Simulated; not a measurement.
## W: the effect of functional

W:

```
W
1.0
     0.00000    1.98856    1.98856
     1.98856    0.00000    1.98856
     1.98856    1.98856    0.00000
W
1
Direct
  0.00000 0.00000 0.00000
```

This isn't the form of W at room conditions, which is bcc.

The cell isn't the ideal one: volume scaled by 0.94.

Alike in all runs:

- Program: an electronic-structure code
- Task: single point
- Potentials or basis: all-electron LAPW, scalar-relativistic
- Cutoff: 267 eV (chosen from the basis error)
- Basis error allowed: 0.001 eV/atom
- k mesh: 11 × 11 × 11
- Occupations: fermi-dirac, width 0.05 eV
- Spin: no spin polarisation

```csv
functional,pressure (GPa)
LDA,-0.2
PBEsol,5.6
r2SCAN,?
```

Q: What does the run with functional r2SCAN give?

A: Pressure 9.4 GPa.

Wall time of the runs: LDA single point, 6.8 s; PBEsol single point, 7.2 s; r2SCAN single point, 8.4 s. They ran on one thread of Arm Neoverse V2. Each time covers all that its run computed. The hosts were shared, and the program was a development build.
